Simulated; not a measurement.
# MnO2, rutile type: two electronic states of one cell

Aim: solve MnO2, rutile type (a structure type of another compound, with these elements put in) from each of its saved states, at one geometry and mesh, and see which is lowest and how they differ.

All numbers below are computed with an electronic-structure code (DFT, r2SCAN, with U_eff = 2.52 eV on Mn d, plane waves, PAW).

**Experimental background.**

X-ray diffraction gives the cell of the β phase, space group P4₂/mnm. Rietveld refinement of a hydrothermal powder made at 210 °C yields a = 4.4001 ± 0.0001 Å and c = 2.8739 ± 0.0001 Å [6]. A reference work lists 4.396 and 2.871 Å [4]. Another has 4.44 and 2.89 Å [5], an old pair that is too large, most clearly in a. A compiled molar volume of 16.61 cm³/mol [19] is within about 1% of the refined cell, whereas a compiled density of 5.03 g/cm³ for pyrolusite [11] is about 3% lower than that cell implies.

Diffraction on birnessite, a hydrated layered oxide containing alkali ions and both Mn(III) and Mn(IV), gives basal spacings of 7.14 Å with Na [10] and 7.02 Å with K [10]. Hausmannite, Mn₃O₄, occurred as a by-product [10]. These spacings describe neither the β phase nor an empty MnO₂ layer stack.

Thermochemical data come from reference works. The formation enthalpy at 298 K is −520.1 kJ/mol [7]; other compilations give −520.0 kJ/mol [8] and −124.29 kcal/mol [9], which is the same within rounding. The standard entropy at 298 K is listed as 53.0 [1] and 52.8 ± 0.1 J/(mol K) [2], and as 12.7 cal/(mol K) [3]. The heat capacity at 298 K is 54.4 [1] or 54.1 J/(mol K) [7]. The entropy includes spin disorder, worth up to R ln 4 (roughly 12 J/(mol K)) for Mn⁴⁺, which a phonon calculation on a magnetically ordered crystal omits.

Compiled Néel temperatures are 84 K [16], 90 K [15] and 94 K [17]. The usual value is about 92 K, and the lowest of the three is an older figure.

X-ray absorption at the Mn K edge of reference MnO₂ gives 6553.3 ± 0.5 eV when the edge is read at half the step height of the background function [12]. Another work reports an edge position E₀ of 6558.2 ± 0.5 eV [14]. Each places MnO₂ 3 eV above Mn₂O₃ [12][14], so the 4.9 eV between them probably reflects edge definition or energy calibration, and the chemical shift is the better quantity to compare. For the rutile form, a reference work puts feature C at 15.0 eV and maximum D at 25.0 eV relative to point A of the spectrum [13].

Photoelectron spectra of Na- and K-birnessite have their Mn 2p₃/₂ maximum at 642.0 ± 0.2 eV, with C 1s set at 284.6 eV, and broad shoulders about 1 eV to either side [10].

Infrared spectra of Na-birnessite powder show Mn–O lattice bands that include 418, 478, 512 and 634 cm⁻¹ [10]. They are not modes of the rutile cell.

Galvanostatic cycling of a commercial β-MnO₂ powder against lithium at C/10 shows a first discharge plateau at 2.6 V, with charging centred at 3.3 V [18]. Later cycles shift to 2.9 and 3.2 V, which the source ascribes to structural modification [18]. Given this hysteresis, the first plateau is not an equilibrium insertion voltage.

Sources

[1] a printed reference work, on standard thermochemical data of inorganic substances
[2] a printed reference work, on thermodynamic properties of minerals and nitrogen compounds
[3] a printed reference work, on thermodynamic properties of metal and nonmetal oxides
[4] a printed reference work, on rutile and cadmium iodide crystal structures
[5] a printed reference work, on lattice match of ice-nucleating crystalline substrates
[6] "Micromotors of MnO2 for the Recovery of Microplastics" (2024, doi:10.3390/mi15010141)
[7] a printed reference work, on thermodynamics of preparing low-valence vanadium oxides
[8] a printed reference work, on standard thermodynamic properties of inorganic substances
[9] a printed reference work, on standard thermochemical properties of inorganic compounds
[10] "Conditions for the formation of pure birnessite during the oxidation of Mn(II) cations in aqueous alkaline medium" (2022, arXiv:2206.11550)
[11] a printed reference work, on thermodynamic and physical properties of inorganic compounds
[12] "Structural and paramagnetic properties of dilute Ga1-xMnxN" (2009, arXiv:0912.4216)
[13] a printed reference work, on X-ray K absorption fine structure of oxides
[14] "Spinel–rock salt transformation in LiCoMnO4−δ" (2016, doi:10.1098/rspa.2014.0991)
[15] a printed reference work, on Néel temperatures of antiferromagnetic compounds
[16] a printed reference work, on antiferromagnetic substances and their Néel temperatures
[17] a printed reference work, on magnetic intermetallic compounds and ferromagnetic oxides
[18] "Scalable Composites Benefiting from Transition-Metal Oxides as Cathode Materials for Efficient Lithium-Sulfur Batteries" (2022, arXiv:2206.14569)
[19] a printed reference work, on High-pressure olivine to spinel transformations in oxides

This is context; the session makes no direct comparison.

## (1) Geometry

Symmetry: P4_2/mnm, No. 136, tetragonal system. The conventional cell has a = 4.410 Å, b = 4.410 Å, c = 2.899 Å, α = 90.00°, β = 90.00°, γ = 90.00°. Mn (site symmetry mmm) has 6 O at 1.90 Å as nearest neighbours. O (site symmetry m2m) is surrounded by 3 Mn at 1.90 Å.

Structure file:

```
Mn O
1.0
     4.40956    0.00000    0.00000
     0.00000    4.40956    0.00000
     0.00000    0.00000    2.89863
Mn O
2 4
Cartesian
  0.0000 0.0000 0.0000
  2.2048 2.2048 1.4493
  1.3405 1.3405 0.0000
  3.0691 3.0691 0.0000
  3.5453 0.8643 1.4493
  0.8643 3.5453 1.4493
```

The states: A, Mn1 up, Mn2 up (collinear spin); B, Mn1 up, Mn2 down (collinear spin). Each run reads its own saved solution as saved_state.

## (2) Run from state A

The input, input.yaml:

```yaml
crystal:
  lattice:
    - [4.40955811, 0.0, 0.0]
    - [0.0, 4.40955811, 0.0]
    - [0.0, 0.0, 2.89863042]
  atoms:
    - { symbol: Mn, position: [0.0, 0.0, 0.0], spin: 3.0 }
    - { symbol: Mn, position: [0.5, 0.5, 0.5], spin: 3.0 }
    - { symbol: O, position: [0.304, 0.304, 0.0] }
    - { symbol: O, position: [0.696, 0.696, 0.0] }
    - { symbol: O, position: [0.804, 0.196, 0.5] }
    - { symbol: O, position: [0.196, 0.804, 0.5] }
kpoints:
  mp_grid: { grid: [5, 5, 8], shift: [0, 0, 0] }
magnetization:
  spin_polarized: true
scf:
  occupations: { method: fermi_dirac }
  lower_state_search: "off"
  max_iter: 200
hamiltonian:
  pseudopotentials: { kind: paw }
  xc: r2scan
  hubbard:
    projectors: all-electron-ortho-atomic
    sites: [{ species: Mn, l: d, u_eff: 2.52 }]
basis:
  ecutwfc: 500
  fft_grid_basis: typed
output:
  forces: true
  stress: true
  eigenvalues: true
  bader: true
  populations: true
  elf: true
  write_potential: true
  volumetric_format: npy
  dos:
    e_range: [-12, 8]
    de: 0.05
    projected: { site_lists: { Mn: [Mn], O: [O] } }
checkpoint:
  read: saved_state
```

Log:

```text
Warning: RAYON_NUM_THREADS=1 ignored (pool sized by the plan → 1); use --threads N
Mn: projections on atomic orbitals take those of the free atom [Ne] 3s2 3p6 3d5 4s2, of charge +0.00 (hamiltonian.pseudopotentials.projection_atoms); the dataset's partial waves leave at most 9.0e-7 of an orbital's norm unspanned inside its sphere
O: projections on atomic orbitals take those of the free atom [He] 2s2 2p4, of charge +0.00 (hamiltonian.pseudopotentials.projection_atoms); the dataset's partial waves leave at most 1.9e-8 of an orbital's norm unspanned inside its sphere
Engine: dft, x86_64-unknown-linux-gnu
Pseudopotentials: kind: paw
Pseudopotential: Mn, paw, valence charge 15, recommended cutoff 500 eV (meta_gga), Mn.paw
Pseudopotential: O, paw, valence charge 6, recommended cutoff 500 eV (meta_gga), O.paw
Functional definition: r2SCAN
  parameter k0 = 0.174
  parameter k1 = 0.065
  parameter a1 = 4.9479
  exchange = r2scan_x(k0 = k0, k1 = k1, a1 = a1)
  correlation = r2scan_c
Crystal: 6 atoms, lattice volume = 56.362 Å³
Basis set: ecut = 500 eV, 1431 PW (Γ), exchange–correlation on 144×144×96 points (64 copies of the dense FFT grid, shifted against one another)
Bands: 36, of which v1, the nominal top of the filled ones, is band 27 counted from 1 (26 counted from 0)
Symmetry: 16 space group operations
Space group: P42/mnm (ITA 136), of the structure as read, at distance tolerance 3.8e-5 Å
Magnetic group: BNS 136.495 (UNI 1155), of the structure as read, at distance tolerance 3.8e-5 Å
k-points: 30 of 200
Non-local potential: Mn, projectors of the file, l = 0: 3, l = 1: 2, l = 2: 3, l = 3: 1
Non-local potential: O, projectors of the file, l = 0: 2, l = 1: 2, l = 2: 1
PAW form: soft (Blöchl's): semilocal exchange-correlation on the pseudo side does not see the compensation charge
PAW frozen core: Mn, regenerated for the run's functional (the file was generated under x = pbe(κ = 0.804, μ = 0.2195149727645171), c = pbe(β = 0.06672455060314922))
PAW frozen core: O, regenerated for the run's functional (the file was generated under x = pbe(κ = 0.804, μ = 0.2195149727645171), c = pbe(β = 0.06672455060314922))
PAW one-centre angular grid: Mn, 590 points (default); XC on 160 Gauss nodes
PAW one-centre angular grid: O, 302 points (default); XC on 160 Gauss nodes
Initial density: read from a saved state, or passed on in memory by an earlier SCF of this step, an earlier step, the calling program or the single point that the run made first
Starting moments: Σ|m| = 6 μB on 2 of 6 sites; this step starts from the density that it was given
Initial wavefunctions: pseudopotential atomic-orbital guess
Functional: x = r2scan, c = r2scan; τ floored in thin density (d = 2e-4 eV/Å³)
iter 1 solved again at ethr=2.99e-5 eV; its pass at ethr=3.10e-3 eV (dr2=1.61e-2 eV) is discarded
SCF iter   1: F=-10080.545838 eV  HF=-10079.805240 eV  |F-HF|=7.41e-1  |Δ(HF+E_count)|=         —  Δρ=2.34e-2 (↑2.34e-2 ↓6.62e-3)  dr2=1.60e-2  dr2_τ=5.03e-3  dr2_m=9.53e-2  M=6.019 μB ∫|m|=6.723 μB  β_m=0.30  ethr=2.99e-5  ⟨swp⟩=2.0  Hψ=12074  notcnv=0
preconditioner: auto → Kerker (q_TF=auto, 2.709 Å⁻¹)  [metal: Δε(μ)=0.121 eV  Ē_g=12.322 eV  σ=0.100 eV  W_gap=0.27  n_scr=18 (ndim 8)  ℏωp=30.5 eV  f_vac=0.024  D(μ)=0.20/eV (n_scr^D=0)]
spin=Collinear: Kerker preconditioning applied to the charge; magnetization (m = ρ↑ − ρ↓) channel mixes plain (no charge-response kernel on spin).
SCF iter   2: F=-10080.568074 eV  HF=-10080.311604 eV  |F-HF|=2.56e-1  |Δ(HF+E_count)|=   5.06e-1  Δρ=1.69e-2 (↑1.69e-2 ↓4.73e-3)  dr2=8.35e-3  dr2_τ=1.52e-2  dr2_m=4.95e-2  M=6.020 μB ∫|m|=6.711 μB  β_m=0.30  ethr=2.97e-5  ⟨swp⟩=2.0  Hψ=4560  notcnv=0  κ⁻¹=1.0e0(r=1)
SCF iter   3: F=-10080.574271 eV  HF=-10080.467269 eV  |F-HF|=1.07e-1  |Δ(HF+E_count)|=   1.56e-1  Δρ=8.06e-3 (↑8.06e-3 ↓5.43e-3)  dr2=3.61e-4  dr2_τ=4.86e-3  dr2_m=2.32e-2  M=6.021 μB ∫|m|=6.710 μB  β_m=1.00  ethr=1.55e-5  ⟨swp⟩=2.0  Hψ=4318  notcnv=0  κ⁻¹=6.2e-2(r=2)
SCF iter   4: F=-10080.579448 eV  HF=-10080.579158 eV  |F-HF|=2.90e-4  |Δ(HF+E_count)|=   1.12e-1  Δρ=4.61e-4 (↑4.61e-4 ↓2.45e-4)  dr2=3.13e-5  dr2_τ=1.46e-5  dr2_m=4.78e-5  M=6.022 μB ∫|m|=6.711 μB  β_m=1.00  ethr=6.69e-7  ⟨swp⟩=3.0  Hψ=5306  notcnv=0  κ⁻¹=4.1e-3(r=3)
SCF iter   5: F=-10080.579476 eV  HF=-10080.579446 eV  |F-HF|=3.05e-5  |Δ(HF+E_count)|=   2.88e-4  Δρ=1.94e-4 (↑1.94e-4 ↓1.28e-4)  dr2=1.73e-5  dr2_τ=1.46e-6  dr2_m=1.49e-6  M=6.023 μB ∫|m|=6.711 μB  β_m=1.00  ethr=5.80e-8  ⟨swp⟩=2.0  Hψ=3798  notcnv=0  κ⁻¹=3.2e-4(r=4)
SCF iter   6: F=-10080.579481 eV  HF=-10080.579477 eV  |F-HF|=4.72e-6  |Δ(HF+E_count)|=   3.11e-5  Δρ=5.79e-5 (↑5.79e-5 ↓4.32e-5)  dr2=2.49e-6  dr2_τ=5.54e-8  dr2_m=1.09e-7  M=6.023 μB ∫|m|=6.711 μB  β_m=1.20  ethr=3.21e-8  ⟨swp⟩=2.0  Hψ=3572  notcnv=0
Mixer restart at iter 6: flushing history
spin-set hold released at iteration 6 (site moments contracting): the magnetisation degrees of freedom join the quasi-Newton model from the next iteration; the mixer history was flushed
SCF iter   7: F=-10080.579483 eV  HF=-10080.579479 eV  |F-HF|=3.87e-6  |Δ(HF+E_count)|=   2.72e-6  Δρ=3.10e-5 (↑2.90e-5 ↓3.10e-5)  dr2=8.70e-7  dr2_τ=4.70e-8  dr2_m=5.43e-8  M=6.023 μB ∫|m|=6.711 μB  β_m=1.20  ethr=4.62e-9  ⟨swp⟩=2.3  Hψ=3572  notcnv=0  κ⁻¹=1.0e0(r=1)
SCF iter   8: F=-10080.579484 eV  HF=-10080.579481 eV  |F-HF|=2.33e-6  |Δ(HF+E_count)|=   1.88e-6  Δρ=2.29e-5 (↑2.29e-5 ↓2.14e-5)  dr2=6.25e-7  dr2_τ=1.70e-8  dr2_m=7.86e-9  M=6.023 μB ∫|m|=6.711 μB  β_m=1.20  ethr=1.61e-9  ⟨swp⟩=1.3  Hψ=2378  notcnv=0  κ⁻¹=5.9e-2(r=2)
SCF iter   9: F=-10080.579484 eV  HF=-10080.579484 eV  |F-HF|=2.53e-7  |Δ(HF+E_count)|=   2.58e-6  Δρ=9.99e-6 (↑9.73e-6 ↓9.99e-6)  dr2=1.48e-7  dr2_τ=2.51e-9  dr2_m=2.73e-9  M=6.023 μB ∫|m|=6.712 μB  β_m=1.20  ethr=1.16e-9  ⟨swp⟩=2.0  Hψ=3543  notcnv=0  κ⁻¹=2.5e-2(r=3)
SCF iter  10: F=-10080.579484 eV  HF=-10080.579484 eV  |F-HF|=1.05e-8  |Δ(HF+E_count)|=   3.05e-7  Δρ=6.02e-6 (↑5.85e-6 ↓6.02e-6)  dr2=4.56e-8  dr2_τ=7.42e-10  dr2_m=3.82e-10  M=6.023 μB ∫|m|=6.712 μB  ethr=1.85e-10  ⟨swp⟩=8.2  Hψ=13643  notcnv=0
SCF 1 converged in 10 iterations: F = -10080.579484 eV  dr2 = 4.56e-8
this state was not tested for a lower state beside it, because the mixer in use, unlike msr1, does not test its closes by its own steps (another_mixer; see scf.mixing.algorithm and scf.lower_state_search)
SCF converged after 10 iterations
Magnetization: 6.0228 μB (30.0114 up, 23.9886 down)
Absolute magnetization: 6.7423 μB (∫|ρ↑−ρ↓|, with the PAW one-centre terms)
Spin contamination: 0.1613 ħ² per cell (⟨S²⟩ above its minimum at these occupations)
Per-site moments (μB) at R_I (Å): [(2.6912201262811983, 0.7820015331575777), (2.691220126281199, 0.7820015331575778), (-0.03711949590992539, 0.7820015331575777), (-0.03711949590992517, 0.7820015331575779), (-0.03711949590992501, 0.7820015331575778), (-0.03711949590992536, 0.7820015331575778)]
Free energy (F): -10080.579484 eV
Harris-Foulkes:  -10080.579484 eV  (|F-HF|=1.05e-8)
Internal energy: -10080.570297 eV  (E = F + TS)
E sigma→0 (E₀):  -10080.574891 eV
Entropy (-TS):   -0.009187 eV (-1.531 meV/atom)
Fermi energy:    10.082295 eV
--- Per-component energies (eV) ---
  E_band       = -670.913331
  E_kinetic    = 1299.755452
  E_local      = -5471.316705  (includes V_loc(G=0)·N_el)
  E_nonlocal   = 664.498540
  E_hartree    = 2144.095837
  E_xc         = -512.072691
  E_vxc        = -743.221675  (∫ρ·V_xc dr)
  E_hubbard    = 3.142165  (on-site DFT+U / exact-exchange correction)
  E_vhub       = -6.073474  (the Hubbard potential's part of the band-sum identity)
  E_paw        = -3247.633589  (= ΣΔE_a)
  E_vpaw       = -751.169837  (= ΣTr[D̂ρ^β])
  E_aug_tail   = 0.004164  (compensation charges beyond the density's cutoff)
  E_vtau       = 48.427998  (kinetic-family band-sum trace: ∫τ·v_τ [+ j·A + Jᵃ·Aᵃ] dr)
  E_ewald      = -4960.349618
  E_core_change = -0.693850  (= ΣΔE_core)
  E_smearing   = -0.009187  (= −TS)
  E_closure    = 0.000000  (closes the sum)
  Σ components = -10080.579484   (vs F -10080.579484, Δ=0.00e0)
--- Forces (eV/Å), atoms counted from 1 ---
  atom   1  Mn     0.00000000    -0.00000000     0.00000000
  atom   2  Mn     0.00000000     0.00000000     0.00000000
  atom   3  O      0.19212658     0.19212658     0.00000000
  atom   4  O     -0.19212658    -0.19212658     0.00000000
  atom   5  O      0.19212658    -0.19212658     0.00000000
  atom   6  O     -0.19212658     0.19212658     0.00000000
  max |Σ_I F_I| component: 1.11e-16 eV/Å
--- Stress (GPa, compression-positive) ---
       -1.296947       0.000000       0.000000
        0.000000      -1.296947       0.000000
        0.000000       0.000000      -2.224971
  P = ⅓ Tr σ = -1.6063 GPa (-16.063 kbar)
--- Band table (eV; the first three rows and the last of 60) ---
  k-point 0 ↑: bands = ["-75.6036", "-75.6012", "-43.0327", "-43.0251", "-43.0104", "-43.0104", "-42.9742", "-42.9742", "-10.4383", "-8.6188", "-8.2246", "-8.2246", "1.7319", "2.3782", "2.6007", "4.0942", "4.0942", "5.2907", "5.6867", "5.6867", "5.7541", "6.3422", "6.3952", "6.3952", "6.9165", "8.8655", "8.8723", "9.3288", "9.3288", "9.8010", "9.8550", "13.0567", "13.0567", "13.7639", "18.5615", "21.9140"]
  k-point 1 ↑: bands = ["-75.6024", "-75.6002", "-43.0461", "-43.0391", "-43.0079", "-43.0079", "-42.9737", "-42.9737", "-10.2893", "-8.5778", "-8.2518", "-8.2518", "1.9642", "2.5621", "2.7553", "3.9184", "3.9184", "5.2929", "5.5652", "5.6083", "5.6083", "5.8594", "6.7266", "6.7266", "6.7931", "8.5296", "8.8206", "9.3444", "9.3444", "9.6253", "10.1838", "12.7250", "12.7250", "13.5505", "19.1084", "22.5699"]
  k-point 2 ↑: bands = ["-75.5996", "-75.5978", "-43.0781", "-43.0727", "-43.0015", "-43.0015", "-42.9726", "-42.9726", "-9.8844", "-8.5131", "-8.3179", "-8.3179", "2.5887", "3.0632", "3.1943", "3.6315", "3.6315", "4.9614", "5.0160", "5.2505", "5.5315", "5.5315", "6.5154", "7.2304", "7.2304", "7.8116", "8.7027", "9.1909", "9.3174", "9.3174", "10.7201", "12.2081", "12.2081", "12.9364", "20.4555", "24.0357"]
  k-point 29 ↓: bands = ["-71.2364", "-71.2364", "-38.8273", "-38.8271", "-38.6296", "-38.6295", "-38.6040", "-38.6037", "-8.7343", "-8.6974", "-8.5813", "-8.5401", "3.7191", "3.8588", "4.4133", "4.4607", "5.5199", "5.7219", "6.1825", "6.2799", "8.5297", "8.5330", "8.8313", "9.0135", "12.5388", "12.8776", "13.1037", "13.1384", "13.2614", "13.5779", "13.5938", "14.0065", "14.5015", "14.9818", "23.0023", "23.3283"]
Occupation matrices written to <dir>
--- Löwdin populations: 6 sites ---
  site symbol       q [e]    m [muB]
     0     Mn     13.4384     3.0303
     1     Mn     13.4384     3.0303
     2      O      6.7253    -0.0238
     3      O      6.7253    -0.0238
     4      O      6.7253    -0.0238
     5      O      6.7253    -0.0238
  spilling = 0.004108 (of n_electrons = 54.000000)
--- Bader charges: 6 sites ---
  site symbol  charge [e]  shift [e]    m [muB]
     0     Mn      2.0786     0.0095     3.0050
     1     Mn      2.0786     0.0095     3.0050
     2      O     -1.0393     0.0047     0.0032
     3      O     -1.0393     0.0047     0.0032
     4      O     -1.0393     0.0047     0.0032
     5      O     -1.0393     0.0047     0.0032
  estimated error of the sums over rays = 5.1e-4 e
```

Run time: 44 s. Hardware: 1 thread of an x86-64 CPU, shared host; peak memory 0.66 GiB.

## (3) State A: levels and charges

States per cell by energy window, from dos.tsv and pdos.tsv (tetrahedra; eV from the Fermi level):

| from | to | total | up | down | Mn d | O p |
| --- | --- | --- | --- | --- | --- | --- |
| -8.0 | -7.0 | 1.87 | 1.86 | 0.00 | 1.04 | 0.78 |
| -7.0 | -6.0 | 3.05 | 2.04 | 1.01 | 1.26 | 1.68 |
| -6.0 | -5.0 | 5.80 | 3.28 | 2.53 | 2.83 | 2.85 |
| -5.0 | -4.0 | 4.68 | 2.79 | 1.89 | 2.19 | 2.34 |
| -4.0 | -3.0 | 4.66 | 2.26 | 2.40 | 0.99 | 3.49 |
| -3.0 | -2.0 | 3.14 | 1.56 | 1.58 | 0.55 | 2.51 |
| -2.0 | -1.0 | 4.28 | 2.19 | 2.09 | 0.50 | 3.70 |
| -1.0 | 0.0 | 2.50 | 2.00 | 0.50 | 0.25 | 2.22 |
| 0.0 | 1.0 | 0.52 | 0.52 | 0.00 | 0.32 | 0.14 |
| 1.0 | 2.0 | 1.12 | 1.12 | 0.01 | 0.58 | 0.44 |
| 2.0 | 3.0 | 4.87 | 1.50 | 3.37 | 3.72 | 1.01 |
| 3.0 | 4.0 | 4.54 | 0.86 | 3.69 | 3.32 | 1.09 |
| 4.0 | 5.0 | 2.08 | 0.00 | 2.08 | 1.35 | 0.64 |

By element, from the tables in the log (a charge is positive for electrons lost): Löwdin charges also hold the electrons that the projection spills.

| element | atoms | Bader charge (e) | Bader volume (Å³) | Löwdin charge (e) | Bader moment, size (μB) |
| --- | --- | --- | --- | --- | --- |
| Mn | 2 | +2.08 | 6.6 | +1.56 | 3.01 |
| O | 4 | -1.04 | 10.8 | -0.73 | 0.00 |

Löwdin charges rest on a small set of atomic orbitals that misses 0.4 % of the electrons, so they need not add up to the cell's charge and can differ from Bader's even in sign.

Occupation eigenvalues of the Hubbard shells:

| atom | shell | spin | eigenvalues |
| --- | --- | --- | --- |
| Mn1 | d | up | 0.49 0.51 0.99 0.99 0.99 |
| Mn1 | d | down | 0.08 0.12 0.13 0.29 0.32 |
| Mn2 | d | up | 0.49 0.51 0.99 0.99 0.99 |
| Mn2 | d | down | 0.08 0.12 0.13 0.29 0.32 |

The main site moments: Mn1 up, Mn2 up.

[end of part 1 of 2]
